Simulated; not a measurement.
# CsCl (Pm-3m): PBEsol against r²SCAN and LDA

```yaml
crystal:
  lattice:
    - [4.06534, 0.00000, 0.00000]
    - [0.00000, 4.06534, 0.00000]
    - [0.00000, 0.00000, 4.06534]
  atoms:
    - { symbol: Cs, position: [0.00000, 0.00000, 0.00000] }
    - { symbol: Cl, position: [0.50000, 0.50000, 0.50000] }
```

This cell (33.59 Å³ an atom) was relaxed by PAW under PBEsol, and each functional gets its own cell relaxed so. Quantity: Kohn-Sham band edges (generalised Kohn-Sham for r²SCAN; the gap between refined extrema, the direct gap on the fine mesh).

Runs: (1) PBEsol, all-electron LAPW, scalar-relativistic; k mesh 6×6×6, fixed occupations, basis error target 1 meV/atom. (2) r²SCAN, all-electron LAPW, scalar-relativistic; k mesh 6×6×6, fixed occupations, basis error target 1 meV/atom. (3) LDA, all-electron LAPW, scalar-relativistic; k mesh 6×6×6, fixed occupations, basis error target 1 meV/atom.

Under PBEsol: gap = 5.22 eV, least direct gap = 5.22 eV, ε∞ without local fields (PAW) = 3.28.

Problem. Which way does r²SCAN move the volume, and by how much?

Solution. a = 4.140 Å, 35.48 Å³ an atom: 5.6 % larger.

Problem. What does r²SCAN give for these quantities?

Solution. 

```csv
quantity,PBEsol,r²SCAN,change
gap,5.22 eV,5.91 eV,+13 %
least direct gap,5.22 eV,5.91 eV,+13 %
ε∞ without local fields (PAW),3.28,2.89,-12 %
```

Problem. Which way does LDA move the volume, and by how much?

Solution. a = 3.969 Å, 31.27 Å³ an atom: 6.9 % smaller.

Problem. What does LDA give for these quantities?

Solution. 

| quantity | PBEsol | LDA | change |
| --- | --- | --- | --- |
| gap | 5.22 eV | 4.99 eV | -4 % |
| least direct gap | 5.22 eV | 4.99 eV | -4 % |
| ε∞ without local fields (PAW) | 3.28 | 3.50 | +7 % |

Caveats: no spin-orbit coupling on heavy atoms; semilocal gaps are low, and light masses and ε∞ follow the gap.

Run times: 9 timed runs behind this (inputs of 2 atoms) took 8.1 to 75 s of wall time each (median 32 s), on one thread of Arm Neoverse V1 or Intel Xeon Platinum 8259CL (Skylake/Cascade Lake). Of these: LDA band structure (2 runs), 27 to 32 s each; PBEsol band structure (2 runs), 39 to 48 s each; r2SCAN band structure (2 runs), 46 to 75 s each. The times give a sense of scale, and aren't a controlled comparison. The hosts were shared, so the times are rough. The program was a development build.
